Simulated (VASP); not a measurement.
Crystal: TeO2.

```
CELL_PARAMETERS angstrom
4.79600 0.00000 0.00000
0.00000 4.79600 0.00000
0.00000 0.00000 7.62600
ATOMIC_POSITIONS crystal
Te 0.02000 0.02000 0.00000
Te 0.48000 0.52000 0.25000
Te 0.98000 0.98000 0.50000
Te 0.52000 0.48000 0.75000
O 0.14200 0.26800 0.18200
O 0.23200 0.64200 0.43200
O 0.85800 0.73200 0.68200
O 0.76800 0.35800 0.93200
O 0.64200 0.23200 0.56800
O 0.73200 0.85800 0.31800
O 0.35800 0.76800 0.06800
O 0.26800 0.14200 0.81800
```

| Quantity | Value |
| --- | --- |
| Program | VASP 6.6.1 |
| Task | relaxation of cell and atoms |
| Functional | PBE |
| Potentials or basis | VASP PAW PBE potentials, release 64 (Te, O) |
| Cutoff | 520 eV |
| k mesh | 6 × 6 × 4 |
| Occupations | gaussian, width 0.1 eV |
| Spin | no spin polarisation |

At the start: pressure 4.0 GPa; volume 14.62 Å³/atom.

**Question.** Where does the relaxation end?

**Answer.** Over 32 steps the energy falls by 29.1 meV/atom and the volume is 15.69 Å³/atom (+7.4 %); space group P4_12_12 (No. 92, to 0.05 Å).

Step by step:
```
step  energy change (eV)  largest force (eV/Å)  pressure (GPa)  volume (Å³)
   1              0.0000                0.6924            3.98       175.41
   2             -0.2193                0.8269           -1.83       184.78
   3             -0.2196                0.8409           -1.99       185.11
   4             -0.2254                0.7186            2.84       185.14
   5             -0.2825                0.2702            0.38       185.12
   6             -0.3068                0.1647            0.02       186.03
   7             -0.3154                0.1029           -0.27       186.86
   8             -0.3156                0.1002           -0.29       186.99
   9             -0.3243                0.1260            0.63       186.57
  10             -0.3248                0.1806            0.89       186.45
  11             -0.3298                0.1443            0.74       186.77
  12             -0.3386                0.0627            0.27       187.75
  13             -0.3396                0.1043            0.07       188.19
  14             -0.3415                0.0799            0.13       188.42
  15             -0.3434                0.0571            0.21       189.02
  16             -0.3443                0.0460           -0.14       189.57
  17             -0.3443                0.0483           -0.26       189.73
  18             -0.3455                0.0349           -0.22       189.80
  19             -0.3468                0.0332           -0.12       189.94
  20             -0.3469                0.0437           -0.10       189.98
  21             -0.3475                0.0154           -0.19       189.77
  22             -0.3476                0.0311           -0.24       189.59
  23             -0.3479                0.0300           -0.09       189.29
  24             -0.3480                0.0306            0.05       188.98
  25             -0.3483                0.0274            0.06       188.92
  26             -0.3488                0.0252            0.05       188.74
  27             -0.3490                0.0292            0.03       188.38
  28             -0.3491                0.0234            0.06       188.47
  29             -0.3491                0.0358           -0.20       188.49
  30             -0.3492                0.0095           -0.07       188.48
  31             -0.3492                0.0100           -0.08       188.48
  32             -0.3493                0.0048           -0.05       188.31
```

Final structure:
```cif
data_structure
_symmetry_space_group_name_H-M 'P 1'
_symmetry_Int_Tables_number 1
_cell_length_a 4.9678
_cell_length_b 4.9678
_cell_length_c 7.6306
_cell_angle_alpha 90.000
_cell_angle_beta 90.000
_cell_angle_gamma 90.000
_cell_volume 188.31
loop_
_atom_site_label
_atom_site_type_symbol
_atom_site_fract_x
_atom_site_fract_y
_atom_site_fract_z
_atom_site_occupancy
Te1 Te 0.03173 0.03173 0.00000 1
Te2 Te 0.46827 0.53173 0.25000 1
Te3 Te 0.96827 0.96827 0.50000 1
Te4 Te 0.53173 0.46827 0.75000 1
O1 O 0.14533 0.25513 0.19027 1
O2 O 0.24487 0.64533 0.44027 1
O3 O 0.85467 0.74487 0.69027 1
O4 O 0.75513 0.35467 0.94027 1
O5 O 0.64533 0.24487 0.55973 1
O6 O 0.74487 0.85467 0.30973 1
O7 O 0.35467 0.75513 0.05973 1
O8 O 0.25513 0.14533 0.80973 1
```

Cost: the PBE cell relaxation behind this (12 atoms in its input) took 8.3 min of wall time on 4 MPI ranks of Intel Xeon 6975P-C (Granite Rapids). The command was `mpirun -np 4 vasp_std > vasp.out`. The host was shared, so the time is rough.
